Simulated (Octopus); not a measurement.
# TaC (Fm-3m) in Octopus: reference runs

Aim: a first look at TaC with PBEsol, on the cell as given.

Everything below comes from runs of Octopus 16.4. Logs are shortened: lines on timing, memory, paths and dates and some standing lists are left out, and cuts for length are marked.

**1. Starting point**

Symmetry: Fm-3m, No. 225, cubic system. Conventional cell: a = 4.446 Å, b = 4.446 Å, c = 4.446 Å, α = 90.00°, β = 90.00°, γ = 90.00°. Ta (site symmetry m-3m) has 6 C at 2.22 Å as nearest neighbours. C (site symmetry m-3m) has 6 Ta at 2.22 Å as nearest neighbours.

**2. Single point, PBEsol**

Contents of inp:

```
CalculationMode = gs
UnitsOutput = eV_Angstrom
PeriodicDimensions = 3
ExperimentalFeatures = yes
PseudopotentialSet = pseudodojo_pbesol
%LatticeParameters
 1*angstrom | 1*angstrom | 1*angstrom
%
%LatticeVectors
 0 | 2.223 | 2.223
 2.223 | 0 | 2.223
 2.223 | 2.223 | 0
%
%ReducedCoordinates
 "Ta" | 0 | 0 | 0
 "C" | 0.5 | 0.5 | 0.5
%
%Spacing
 0.13099153*angstrom | 0.13099153*angstrom | 0.13099153*angstrom
%
DerivativesOrder = 8
%KPointsGrid
 10 | 10 | 10
%
KPointsUseSymmetries = yes
XCFunctional = gga_x_pbe_sol + gga_c_pbe_sol
SmearingFunction = fermi_dirac
Smearing = 0.05*eV
ExtraStates = 8
Eigensolver = chebyshev_filter
ConvRelDens = 3e-7
MaximumIter = 120
%Output
 density | cube
 elf | cube
 potential | cube
%
```

Potentials or basis: pseudodojo_pbesol (PseudoDojo 0.4, PBEsol).

Run with:

```console
> OMP_NUM_THREADS=1 octopus > out.log
```

out.log:

```text
Running octopus

Version                : 16.4
Optional libraries     :

************************** Calculation Mode **************************
Input: [CalculationMode = gs]
**********************************************************************

Input: [SpinComponents = unpolarized]

******************************* Space ********************************
Octopus will run in 3 dimension(s).
Octopus will treat the system as periodic in 3 dimension(s).
**********************************************************************

Input: [AllElectronType = no]
Input: [PseudopotentialSet = pseudodojo_pbesol]
Reading Coordinates from ReducedCoordinates block

****************************** Species *******************************
  Species 'Ta'
    type             : pseudopotential
    file             : 'Ta.upf'
    file format      : UPF2
    valence charge   : 13.0
    atomic number    :  73
    form on file     : kleinman-bylander
    lmax             : 3
    llocal           : -1
    projectors per l : 2
    total projectors : 8
    application form : kleinman-bylander
    orbitals         : 10
    bound orbitals   : 10

  Species 'C'
    type             : pseudopotential
    file             : 'C.upf'
    file format      : UPF2
    valence charge   : 4.0
    atomic number    :   6
    form on file     : kleinman-bylander
    lmax             : 1
    llocal           : -1
    projectors per l : 2
    total projectors : 4
[... 292 lines left out ...]
*********************** SCF CYCLE ITER #    1 ************************
 etot  = -1.91810598E+03 abs_ev   =  4.54E+01 rel_ev   =  2.39E-01
 ediff =        7.05E+01 abs_dens =  2.36E+00 rel_dens =  1.39E-01
Matrix vector products: 1175
Converged eigenvectors: 0

#  State  KPoint  Eigenvalue [eV]  Occupation    Error
      1       1      -54.610147    2.000000   ( 3.4E-06)
      1       2      -54.605035    2.000000   ( 1.0E-05)
      1       3      -54.603331    2.000000   ( 1.8E-05)
      1       4      -54.597158    2.000000   ( 1.8E-05)
      1       5      -54.592689    2.000000   ( 2.1E-05)
      1       6      -54.591628    2.000000   ( 1.3E-05)
      1      10      -54.585457    2.000000   ( 1.1E-05)
      1       7      -54.582676    2.000000   ( 1.2E-05)
[... 23 lines left out ...]
     17      20       34.961864    0.000000   ( 1.7E-01)
     16       2       35.005531    0.000000   ( 1.6E-01)
     17       2       35.416274    0.000000   ( 1.0E-01)
     17      16       35.936520    0.000000   ( 1.6E-01)
     17       4       36.300246    0.000000   ( 1.6E-01)
     17       3       36.343977    0.000000   ( 1.6E-01)
     16       1       37.617200    0.000000   ( 6.4E-02)
     17       1       39.860116    0.000000   ( 1.5E-01)

Density of states:

------------------------%---------------------------------------------
------------------------%---------------------------------------------
------------------------%---------------------------------------------
------------------------%---------------------------------------------
------------------------%---------------------------------------------
------------------------%--------------------%------------------------
------------------------%--------------------%------%-----------------
%-----------------------%--------------------%-----%%-----------------
%-----------------------%--------------%----%%----%%%%%%%%%%--%-------
%-----------------------%--------------%%--%%%%%%%%%%%%%%%%%%%%%------
                                                 ^

Fermi energy =    12.449933 eV

**********************************************************************

*********************** SCF CYCLE ITER #    2 ************************
 etot  = -1.93310157E+03 abs_ev   =  5.25E+00 rel_ev   =  2.69E-02
 ediff =        5.51E-01 abs_dens =  1.36E+00 rel_dens =  8.02E-02
Matrix vector products: 1175
Converged eigenvectors: 0
[... 127 lines left out ...]
*********************** SCF CYCLE ITER #   13 ************************
 etot  = -1.93573901E+03 abs_ev   =  4.63E-06 rel_ev   =  2.35E-08
 ediff =        1.14E-07 abs_dens =  2.05E-07 rel_dens =  1.21E-08
Matrix vector products: 1175
Converged eigenvectors: 246

#  State  KPoint  Eigenvalue [eV]  Occupation    Error
      1       1      -56.516582    2.000000   ( 1.6E-08)
      1       2      -56.512014    2.000000   ( 1.7E-08)
      1       3      -56.510492    2.000000   ( 1.7E-08)
      1       4      -56.504977    2.000000   ( 1.7E-08)
      1       5      -56.500985    2.000000   ( 1.8E-08)
      1       6      -56.500039    2.000000   ( 1.7E-08)
      1      10      -56.494524    2.000000   ( 1.8E-08)
      1       7      -56.492043    2.000000   ( 1.7E-08)
[... 23 lines left out ...]
     17       6       31.569409    0.000000   ( 7.4E-03)
     17       4       32.865255    0.000000   ( 2.8E-02)
     16       3       33.438672    0.000000   ( 2.2E-02)
     17       3       33.442957    0.000000   ( 2.4E-02)
     16       2       33.496352    0.000000   ( 1.1E-02)
     17       2       34.678083    0.000000   ( 2.1E-02)
     16       1       36.321068    0.000000   ( 1.0E-02)
     17       1       36.362859    0.000000   ( 3.3E-02)

Density of states:

-------------------------%--------------------------------------------
-------------------------%--------------------------------------------
-------------------------%--------------------------------------------
-------------------------%--------------------------------------------
-------------------------%--------------------------------------------
-------------------------%--------------------------------------------
-------------------------%---------------------%----------------------
%------------------------%---------------------%%----%%------%--------
%------------------------%----------------%---%%%---%%%-%%-%%%%%------
%------------------------%----------------%%-%%%%%%%%%%%%%%%%%%%%-----
                                                   ^

Fermi energy =    12.144564 eV

**********************************************************************

Info: SCF converged in   13 iterations

** Warning:
**   Some of the states are not fully converged!

Info: Number of matrix-vector products:      15275
Info: Writing output to static/

Info: Finished writing information to 'restart/gs'.

Octopus emitted 18 warnings.
```

static/info:

```text
**

********************** Brillouin zone sampling ***********************
Dimensions of the k-point grid      = 10 10 10
Total number of k-points            = 1000
Number of symmetry-reduced k-points = 47
[... 942 lines left out ...]
      rel_energy =  1.60193480E-09 ( 0.00000000E+00)
      abs_dens =  2.05296813E-07 ( 0.00000000E+00)
      rel_dens =  1.20762831E-08 ( 3.00000000E-07)
      abs_evsum =  4.63318094E-06 ( 0.00000000E+00) [eV]
      rel_evsum =  2.35317950E-08 ( 0.00000000E+00)

Forces on the ions [eV/A]
 Ion                        x              y              z
   1        Ta   0.00000000E+00   0.00000000E+00   0.00000000E+00
   2         C   0.00000000E+00   0.00000000E+00   0.00000000E+00
 ----------------------------------------------------------
 Max abs force   0.00000000E+00   0.00000000E+00   0.00000000E+00
   Total force   0.00000000E+00   0.00000000E+00   0.00000000E+00
```

It took 3.4 min on 1 thread of Intel Xeon Platinum 8488C (Sapphire Rapids), shared host; peak memory 0.78 GiB.

Results:

```
Free energy            : -1935.7414 eV
Band gap on the k mesh : none (metal or under the smearing width)
```

Levels at points of the mesh, in eV from the Fermi level:
```csv
k point,band 6,band 7,band 8,band 9,band 10,band 11,band 12,band 13
"(0.00, 0.00, 0.00)",-1.30,-1.30,-1.30,-0.42,-0.42,-0.42,0.72,0.72
"(0.50, 0.00, 0.00)",-8.73,-5.45,-5.45,2.81,2.81,3.80,5.40,10.12
"(0.50, 0.50, 0.00)",-4.55,-4.54,-1.69,-1.69,2.71,4.21,4.21,6.99
```
